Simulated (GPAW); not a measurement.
# TiO (Pm-3m) in GPAW: a series of runs, part 2 of 2

GPAW 26.7.0.

### Step 3. Relaxation of cell and atoms, PBEsol, target pressure 30 GPa, at which the enthalpy is minimised

File run.py:

```python
from ase import Atoms
from ase.filters import FrechetCellFilter
from ase.io import write
from ase.optimize import BFGS
from ase.units import GPa
from gpaw import GPAW, PW, setup_paths

setup_paths.insert(0, '.')

atoms = Atoms(['Ti', 'Ti', 'Ti', 'O', 'O', 'O'],
              cell=[[4.086668, 0.0, 0.0],
                    [0.0, 4.086668, 0.0],
                    [0.0, 0.0, 4.086668]],
              scaled_positions=[[0.5, 0.0, 0.5],
                                [0.0, 0.5, 0.5],
                                [0.5, 0.5, 0.0],
                                [0.0, 0.0, 0.5],
                                [0.5, 0.0, 0.0],
                                [0.0, 0.5, 0.0]],
              pbc=True)

calc = GPAW(mode=PW(800),
            xc='PBEsol',
            kpts={'size': (5, 5, 5), 'gamma': True},
            occupations={'name': 'fermi-dirac', 'width': 0.05},
            nbands=49,
            convergence={'density': 1e-05, 'forces': 0.0001},
            maxiter=150,
            txt='gpaw.txt')
atoms.calc = calc
opt = BFGS(FrechetCellFilter(atoms, scalar_pressure=30 * GPa), trajectory='relax.traj', logfile='-')
done = opt.run(fmax=0.02, steps=60)
calc.write('gs.gpw')
write('result.traj', atoms)
print('Converged:', done)
print('Cell:', atoms.cell.cellpar().round(4))
print('Volume:', round(atoms.get_volume(), 4))
print(atoms.get_scaled_positions().round(5))
```

Potentials or basis: PAW data sets generated in the run's folder for this functional, pw.

Launch:

```console
$ gpaw-setup -f PBEsol O Ti
$ OMP_NUM_THREADS=1 python run.py
```

gpaw.txt:

```text
__  _  _
 | _ |_)|_||  |
 |__||  | ||/\| - 26.7.0

Input parameters:
  mode=PW(ecut=800.0),
  convergence={'density': 1e-05, 'forces': 0.0001},
  kpts=MonkhorstPack(size=(5, 5, 5), gamma=True),
  maxiter=150,
  nbands=49,
  occupations=Occupations(name='fermi-dirac', width=0.05),
  xc=XC(name='PBEsol')

Diagonalizing LCAO Hamiltonian
Converting LCAO to pw mode
    .---------.
   /|         |
  / |         |
 *  |         |
 | Ti         |
 |  .---------.
 O O  Tii    /
 |/         /
[... 1131 lines left out ...]
| 0.00000 |  0.00000 | -0.00000 |  # O    4
| 0.00000 |  0.00000 |  0.00000 |  # O    5
[... 8 lines left out ...]
Atoms  # Å, Bohr magnetons
|   | symbol |         x |         y |         z |    initial magnetic moments |
|---|--------|-----------|-----------|-----------|-----------------------------|
| 0 |     Ti |  1.950490 |  0.000000 |  1.950490 | ( 0.0000,  0.0000,  0.0000) |
| 1 |     Ti | -0.000000 |  1.950490 |  1.950490 | ( 0.0000,  0.0000,  0.0000) |
| 2 |     Ti |  1.950490 |  1.950490 | -0.000000 | ( 0.0000,  0.0000,  0.0000) |
| 3 |      O |  0.000000 | -0.000000 |  1.950490 | ( 0.0000,  0.0000,  0.0000) |
| 4 |      O |  1.950490 |  0.000000 |  0.000000 | ( 0.0000,  0.0000,  0.0000) |
| 5 |      O | -0.000000 |  1.950490 | -0.000000 | ( 0.0000,  0.0000,  0.0000) |

Unit cell  # Å
| periodic |         x |        y |         z |  lengths |    angles |
|----------|-----------|----------|-----------|----------|-----------|
|      yes |  3.900981 | 0.000000 |  0.000000 | 3.900981 | 90.000000 |
|      yes | -0.000000 | 3.900981 | -0.000000 | 3.900981 | 90.000000 |
|      yes |  0.000000 | 0.000000 |  3.900981 | 3.900981 | 90.000000 |

Number of symmetries: 48
Symmetry operations  # r_c * U_cc + t_c -> r_c
|    | kind |            matrix            |
|----|------|------------------------------|
|  0 |  E   |  1, 0, 0,  0, 1, 0,  0, 0, 1 |
|  1 |  σ   |  1, 0, 0,  0, 1, 0,  0, 0,-1 |
|  2 |  σ   |  1, 0, 0,  0, 0, 1,  0, 1, 0 |
|  3 |  C4  |  1, 0, 0,  0, 0, 1,  0,-1, 0 |
|  4 |  C4  |  1, 0, 0,  0, 0,-1,  0, 1, 0 |
|  5 |  σ   |  1, 0, 0,  0, 0,-1,  0,-1, 0 |
|  6 |  σ   |  1, 0, 0,  0,-1, 0,  0, 0, 1 |
|  7 |  C2  |  1, 0, 0,  0,-1, 0,  0, 0,-1 |
|  8 |  σ   |  0, 1, 0,  1, 0, 0,  0, 0, 1 |
[... 235 lines left out ...]
Forces  # eV/Ang
|        x |        y |        z |
|----------|----------|----------|
|  0.00000 |  0.00000 |  0.00000 |  # Ti   0
|  0.00000 | -0.00000 | -0.00000 |  # Ti   1
| -0.00000 | -0.00000 |  0.00000 |  # Ti   2
|  0.00000 | -0.00000 |  0.00000 |  # O    3
|  0.00000 |  0.00000 |  0.00000 |  # O    4
|  0.00000 |  0.00000 |  0.00000 |  # O    5

# Writing to gs.gpw (mode='')
```

stdout:

```text
Step          Energy          fmax
BFGS:    0      -40.378163        2.636802
BFGS:    1      -40.654987        2.322080
BFGS:    2      -41.484183        0.438101
BFGS:    3      -41.507028        0.054728
BFGS:    4      -41.508041        0.000953
Converged: True
Cell: [ 3.901  3.901  3.901 90.    90.    90.   ]
Volume: 59.3638
[[0.5 0.  0.5]
 [0.  0.5 0.5]
 [0.5 0.5 0. ]
 [0.  0.  0.5]
 [0.5 0.  0. ]
 [0.  0.5 0. ]]
```

Wall time 2.1 min (1 thread of Arm Neoverse V2, shared host); peak memory 0.24 GiB.

Results:

```yaml
Free_energy: -52.6236 eV
Relaxed_volume: 9.89 Å³/atom
Relaxed_cell: a = 3.901 Å, b = 3.901 Å, c = 3.901 Å, α = 90.00°, β = 90.00°, γ = 90.00°
Space_group_after_relaxing_to_0.05_Å: Pm-3m (No. 221)
Energy_change_on_relaxing_the_enthalpy_is_what_falls: +88.5 meV/atom
Ionic_steps: 5
Pressure_after_relaxing: 30.0 GPa
Band_gap_on_the_k_mesh: none (metal or under the smearing width)
```

The path:
```csv
step,energy change (eV),largest force (eV/Å),pressure (GPa),volume (Å³)
1,0.0000,0.0000,-7.14,68.25
2,-0.0389,0.0000,-3.33,66.98
3,0.3229,0.0000,23.05,60.60
4,0.5606,0.0000,30.89,59.21
5,0.5309,0.0000,29.98,59.36
```

Final structure:
```
Ti O
1.0
     3.90098    0.00000    0.00000
     0.00000    3.90098    0.00000
     0.00000    0.00000    3.90098
Ti O
3 3
Direct
  0.50000 0.00000 0.50000
  0.00000 0.50000 0.50000
  0.50000 0.50000 0.00000
  0.00000 0.00000 0.50000
  0.50000 0.00000 0.00000
  0.00000 0.50000 0.00000
```

Caveat: the real-space grid changes only in steps as the cell moves; semilocal functionals often make such compounds metallic where correlation or magnetic order opens a gap, which also shifts bond lengths.
